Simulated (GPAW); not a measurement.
Wanted: an ASE script for a GPAW 26.7.0 run.

* Task: relaxation of cell and atoms
* Functional: PBEsol
* Potentials or basis: PAW data sets generated in the run's folder for this functional
* Cutoff: 800 eV
* Basis: pw
* k mesh: 9 × 9 × 9
* Occupations: fermi-dirac, width 0.05 eV
* Spin: collinear spin, ferromagnetic start
* Starting moments: [1.0, 0.0] μB
* Target pressure: 5 GPa
* Maxiter: 150
* Optimizer: BFGS
* Fmax: 0.02 eV/Å
* Max steps: 60
* Target pressure: 5 GPa
* Convergence: density=1e-05 forces=0.0001

NiO:

```
Ni O
1.0
     0.00000    2.08590    2.08590
     2.08590    0.00000    2.08590
     2.08590    2.08590    0.00000
Ni O
1 1
Direct
  0.00000 0.00000 0.00000
  0.50000 0.50000 0.50000
```

These files were run (other wordings do the same):

run.py

```python
from ase import Atoms
from ase.filters import FrechetCellFilter
from ase.io import write
from ase.optimize import BFGS
from ase.units import GPa
from gpaw import GPAW, PW, setup_paths

setup_paths.insert(0, '.')

atoms = Atoms(['Ni', 'O'],
              cell=[[0.0, 2.0859016414, 2.0859016414],
                    [2.0859016414, 0.0, 2.0859016414],
                    [2.0859016414, 2.0859016414, 0.0]],
              scaled_positions=[[0.0, 0.0, 0.0],
                                [0.5, 0.5, 0.5]],
              pbc=True)
atoms.set_initial_magnetic_moments([1.0, 0.0])

calc = GPAW(mode=PW(800),
            xc='PBEsol',
            kpts={'size': (9, 9, 9), 'gamma': True},
            occupations={'name': 'fermi-dirac', 'width': 0.05},
            nbands=22,
            convergence={'density': 1e-05, 'forces': 0.0001},
            maxiter=150,
            txt='gpaw.txt')
atoms.calc = calc
opt = BFGS(FrechetCellFilter(atoms, scalar_pressure=5 * GPa), trajectory='relax.traj', logfile='-')
done = opt.run(fmax=0.02, steps=60)
calc.write('gs.gpw')
write('result.traj', atoms)
print('Converged:', done)
print('Cell:', atoms.cell.cellpar().round(4))
print('Volume:', round(atoms.get_volume(), 4))
print(atoms.get_scaled_positions().round(5))
```

Potentials or basis: PAW data sets generated in the run's folder for this functional, pw.

Run with:

```console
$ gpaw-setup -f PBEsol Ni O
$ OMP_NUM_THREADS=1 python run.py
```

It gave:

* Relaxed volume: 8.68 Å³/atom
* Relaxed cell: a = 2.906 Å, b = 2.906 Å, c = 2.906 Å, α = 60.00°, β = 60.00°, γ = 60.00°
* Space group after relaxing (to 0.05 Å): Fm-3m (No. 225)
* Energy change on relaxing (the enthalpy is what falls): -0.6 meV/atom
* Ionic steps: 4
* Pressure after relaxing: 4.9 GPa
* Band gap on the k mesh: none (metal or under the smearing width)
* Net moment: 1.03 μB per cell
* Site moments: Ni +0.88; O +0.11 μB

Caveat: each step starts from the last one's moments, so a moment once lost doesn't come back; the stock nickel data set gives pressures a few GPa off other programs; the real-space grid changes only in steps as the cell moves; a cell with one magnetic atom can't hold antiferromagnetic order, which such compounds often take; semilocal functionals often make such compounds metallic where correlation or magnetic order opens a gap, which also shifts bond lengths.

Run time: 2.3 min on 1 thread of Arm Neoverse V1, on a shared host, peak memory 0.25 GiB.
